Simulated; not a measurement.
## KIO3: what changed settings do

All trials start from this input:

```yaml
crystal:
  lattice:
    - [3.1550989494, 1.8215972278, 2.6789994021]
    - [-3.1550989494, 1.8215972278, 2.6789994021]
    - [0.0, -3.6431944555, 2.6789994021]
  atoms:
    - { symbol: K, position: [0.505789, 0.505789, 0.505789] }
    - { symbol: I, position: [0.004742, 0.004742, 0.004742] }
    - { symbol: O, position: [0.599984, 0.035378, 0.057337] }
    - { symbol: O, position: [0.035378, 0.057337, 0.599984] }
    - { symbol: O, position: [0.057337, 0.599984, 0.035378] }
basis:
  ecutwfc: 420
kpoints:
  mp_grid: { grid: [3, 3, 3] }
hamiltonian:
  xc: pbe
scf:
  occupations: { method: gaussian, width: 0.1 }
output:
  forces: true
  stress: true
  eigenvalues: true
```

Command:

```bash
dft run input.yaml --threads 1 --pin off --max-ram 1331MiB --backend cpu --events-out ev --progress --plain --runs-dir out
```

The run converges in 7 SCF iterations on 6 irreducible k-points: pressure 0.16 GPa, largest force 0.135 eV/Å, gap on the sampled k-points 3.90 eV.

These settings were drawn at random to show what each does; none of the numbers is a converged property of the crystal. Each trial's input is given as a difference from the reference's; energies are extrapolated to zero smearing where there is one, and pressure is positive in compression.

Question: Trial 1:

```diff
-basis:
-  ecutwfc: 420
+basis: {}
 hamiltonian:
+  pseudopotentials: { kind: nc }
```

What happens?

Answer: The run converges in 9 SCF iterations on 6 irreducible k-points: at 1240 eV, the cutoff that these potentials take when none is typed, pressure -0.08 GPa, largest force 0.102 eV/Å, gap on the sampled k-points 3.87 eV, on another set of potentials (valence electrons K 9, I 7, O 6; in the reference K 9, I 17, O 6).

Question: Trial 2:

```diff
 scf:
-  occupations: { method: gaussian, width: 0.1 }
+  occupations: { method: fermi_dirac, width: "0.01 Ry" }
+  mixing: { algorithm: msr1, beta_mag: 0.5 }
+  initial_density: { chi_scale: 0, normalization: atom }
+  convergence: { dr2_threshold: "1e-12 eV" }
+  max_iter: 64
```

What does the program give?

Answer: The program refuses the input:

```text
  1. inconsistent input (scf.mixing.beta_mag): the run has no spin degree of freedom (magnetization.spin_polarized and magnetization.noncollinear are both off), so there is no magnetisation for it to act on; drop it or enable one of them
  2. inconsistent input (scf.mixing.beta_mag, scf.mixing.algorithm): beta_mag is inert under algorithm: msr1 — the magnetisation block is damped at the arm's one predicted greed (no Stoner window to cap); drop beta_mag, or drop the algorithm (auto …
```

Next try, with these keys changed back:

```diff
 scf:
-  mixing: { algorithm: msr1, beta_mag: 0.5 }
-  initial_density: { chi_scale: 0, normalization: atom }
```

The run converges in 11 SCF iterations on 6 irreducible k-points: the reference's energy to 0.01 meV per atom, pressure 0.16 GPa, largest force 0.135 eV/Å, gap on the sampled k-points 3.90 eV.

Question: Trial 3:

```diff
 basis:
-  ecutwfc: 420
+  ecutwfc: "8 Ha"
 scf:
-  occupations: { method: gaussian, width: 0.1 }
+  occupations: { method: fixed }
```

How does this run end?

Answer: The run converges in 8 SCF iterations on 6 irreducible k-points: energy 3.51 eV per atom above the reference, pressure 5.22 GPa (unreliable at so low a cutoff), largest force 1.170 eV/Å (unreliable too), gap on the sampled k-points 3.88 eV. It warns that the cutoff lies under the recommended one, 420 eV for these potentials.

Question: Trial 4:

```diff
 kpoints:
-  mp_grid: { grid: [3, 3, 3] }
+  mp_grid: { grid: [3, 1, 3] }
```

What happens?

Answer: The run converges in 9 SCF iterations on 5 irreducible k-points: energy 247 meV per atom below the reference, pressure -2.08 GPa, largest force 2.560 eV/Å, gap on the sampled k-points 4.60 eV. It warns that the mesh lowers the symmetry.

Question: Trial 5:

```diff
 basis:
-  ecutwfc: 420
+  ecutwfc: 470
 hamiltonian:
-  xc: pbe
+  xc: rpbe
 scf:
+  algorithm: direct_min
+  max_iter: 80
+  convergence: { dr2_threshold: "1e-5 eV" }
```

What happens?

Answer: The run converges in 4 SCF iterations on 6 irreducible k-points: pressure 2.68 GPa, largest force 0.186 eV/Å, gap on the sampled k-points 3.94 eV. It warns that the SCF threshold is loose for the forces; that the SCF threshold is loose for the stress. Forces of RPBE on these PAW sets can be off by 10 %.

Question: Trial 6:

```diff
 scf:
-  occupations: { method: gaussian, width: 0.1 }
+  occupations: { method: cold, width: 0.2 }
+  n_extra_bands: 0
+  max_iter: 55
```

What happens?

Answer: The program refuses the input:

```text
Error: inconsistent input (scf.n_extra_bands, scf.occupations.method): n_bands = 22 leaves no empty band above the 22 bands per channel that the deck's 44 electrons occupy, and the occupations search for the Fermi level (a smearing at a finite width, or tetrahedra): a level found among occupied bands alone can fill a metal as an insulator …
```

Next try, with these keys changed back:

```diff
 scf:
-  n_extra_bands: 0
```

The run converges in 7 SCF iterations on 6 irreducible k-points: the reference's energy to 0.01 meV per atom, pressure 0.16 GPa, largest force 0.135 eV/Å, gap on the sampled k-points 3.90 eV.

Wall-clock times with 5 atoms in the input, where recorded: PBE single point (6 runs), 2.1 to 12 s each; RPBE single point, 6.3 s. They ran on one thread (processor not recorded). Each time covers all that its run computed. The program was a development build.
